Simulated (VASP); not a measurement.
Crystal: CuPt.

```
CELL_PARAMETERS angstrom
1.36230 0.78652 4.24445
-1.36230 0.78652 4.24445
0.00000 -1.57305 4.24445
ATOMIC_POSITIONS crystal
Pt 0.50000 0.50000 0.50000
Cu 0.00000 0.00000 0.00000
```

The cell comes from a database or a generator and needn't be the stable form of this composition.

| Item | Value |
| --- | --- |
| Program | VASP 6.6.1 |
| Task | relaxation of cell and atoms |
| Functional | PBEsol |
| Potentials or basis | VASP PAW PBE potentials, release 64 (Pt, Cu) |
| Cutoff | 600 eV |
| k mesh | 10 × 10 × 10 |
| Occupations | fermi-dirac, width 0.05 eV |
| Spin | no spin polarisation |

At the start: pressure -3.7 GPa; volume 13.64 Å³/atom.

Question: How do energy, volume and symmetry change on relaxing?

Answer: Over 6 steps the energy falls by 4.0 meV/atom and the volume is 13.42 Å³/atom (-1.7 %); space group R-3m (No. 166, to 0.05 Å).

The path:
```tsv
step	energy change (eV)	largest force (eV/Å)	pressure (GPa)	volume (Å³)
1	0.0000	0.0000	-3.74	27.29
2	0.0096	0.0000	7.49	26.05
3	-0.0069	0.0000	0.36	26.78
4	-0.0080	0.0000	0.15	26.82
5	-0.0080	0.0000	0.11	26.83
6	-0.0080	0.0000	0.04	26.83
```

Final structure:
```xyz
2
Lattice="1.3480 0.7783 4.2622 -1.3480 0.7783 4.2622 0.0000 -1.5566 4.2622" Properties=species:S:1:pos:R:3 pbc="T T T"
Pt    0.0000    0.0000    6.3933
Cu    0.0000    0.0000    0.0000
```

Caveat: the PAW data sets were made with another functional, which shifts forces and pressure a little.

Run time: the PBEsol cell relaxation behind this (2 atoms in its input) took 3.2 min on one MPI rank of Intel Xeon 6975P-C (Granite Rapids). Command: `mpirun -np 1 vasp_std > vasp.out`. The host was shared with other jobs, which can slow a run.
